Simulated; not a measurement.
The system is CrSe2.

```xyz
3
Lattice="3.5281 0.0000 0.0000 -1.7640 3.0554 0.0000 0.0000 0.0000 5.7730" Properties=species:S:1:pos:R:3 pbc="T T T"
Se    0.0000    2.0369    1.4268
Se    1.7640    1.0185    4.3462
Cr    0.0000    0.0000    0.0000
```

The cell comes from a database or a generator and needn't be the stable form of this composition.

```yaml
Program: an electronic-structure code
Task: relaxation of cell and atoms
Functional: BLYP
Potentials_or_basis: built-in PAW
Cutoff: "420 eV (not typed: the program's choice for these potentials)"
k_mesh: 9 × 9 × 5
Occupations: fermi-dirac, width 0.05 eV
Spin: collinear spin, ferromagnetic start
Starting_moments: "[0.0, 0.0, 3.0] μB"
```

At the start: volume 20.74 Å³/atom.

Question: How do energy, volume and symmetry change on relaxing?

Answer: It ends after 38 steps and the volume is 33.88 Å³/atom (+63.3 %); space group P-3m1 (No. 164, to 0.05 Å); moment 2.19 μB per cell.

Step by step:
| step | energy change (eV) | largest force (eV/Å) | volume (Å³) |
| --- | --- | --- | --- |
| 1 | 0.0000 | 0.3111 | 62.23 |
| 2 | -0.0754 | 0.2071 | 69.33 |
| 3 | -0.0832 | 0.0265 | 69.30 |
| 4 | -0.0852 | 0.0256 | 69.53 |
| 5 | -0.0861 | 0.0029 | 70.12 |
| 6 | -0.0861 | 0.0002 | 70.22 |
| 7 | -0.0917 | 0.0002 | 70.22 |
| 8 | -0.0929 | 0.0033 | 71.11 |
| 9 | -0.0935 | 0.0025 | 72.21 |
| 10 | -0.0936 | 0.0012 | 72.69 |
| 11 | -0.0935 | 0.0110 | 74.25 |
| 12 | -0.0934 | 0.0001 | 74.41 |
| 13 | -0.0961 | 0.0002 | 74.41 |
| 14 | -0.0971 | 0.0071 | 75.68 |
| 15 | -0.0984 | 0.0163 | 77.48 |
| 16 | -0.0986 | 0.0059 | 79.02 |
| 17 | -0.0986 | 0.0025 | 79.27 |
| 18 | -0.0984 | 0.0029 | 79.82 |
| 19 | -0.1018 | 0.0029 | 79.82 |
| 20 | -0.1032 | 0.0044 | 82.00 |
| 21 | -0.1038 | 0.0273 | 85.02 |
| 22 | -0.1038 | 0.0043 | 85.08 |
| 23 | -0.1063 | 0.0043 | 85.08 |
| 24 | -0.1069 | 0.0020 | 86.21 |
| 25 | -0.1078 | 0.0213 | 89.31 |
| 26 | -0.1068 | 0.0324 | 92.39 |
| 27 | -0.1072 | 0.0018 | 91.98 |
| 28 | -0.1076 | 0.0037 | 91.31 |
| 29 | -0.1104 | 0.0039 | 91.31 |
| 30 | -0.1110 | 0.0035 | 93.19 |
| 31 | -0.1111 | 0.0221 | 96.29 |
| 32 | -0.1110 | 0.0017 | 97.01 |
| 33 | -0.1110 | 0.0014 | 96.86 |
| 34 | -0.1130 | 0.0014 | 96.86 |
| 35 | -0.1133 | 0.0058 | 98.96 |
| 36 | -0.1129 | 0.0201 | 102.00 |
| 37 | -0.1131 | 0.0019 | 101.63 |
| 38 | -0.1144 | 0.0019 | 101.63 |

Final structure:
```
CELL_PARAMETERS angstrom
3.55333 0.00000 0.00000
-1.77666 3.07727 0.00000
0.00000 0.00000 9.29431
ATOMIC_POSITIONS crystal
Se 0.33333 0.66667 0.16014
Se 0.66667 0.33333 0.83986
Cr 0.00000 0.00000 0.00000
```

Caveat: the volume moved by over 15 %; the plane-wave basis is chosen anew once the cell has moved, so the energies of steps on either side of that aren't comparable; this functional lacks dispersion, which binds the layers, so the pressure and a relaxed spacing across them are unreliable, and here the layers came unbound; a cell with one magnetic atom can't hold antiferromagnetic order, which such compounds often take; the PAW data sets come from PBE, with cores solved anew for the run's functional, which leaves a small shift of forces and pressure.

Cost: the BLYP cell relaxation behind this (3 atoms in its input) took 1.7 min of wall time on 2 threads of AMD EPYC 9R45 (Zen 5), with a peak memory of 0.58 GiB. Command: `dft run input.yaml --threads 2 --pin off --max-ram 5632MiB --backend cpu --events-out ev --progress --plain --runs-dir out`. The host was shared with other jobs. The program was a development build.
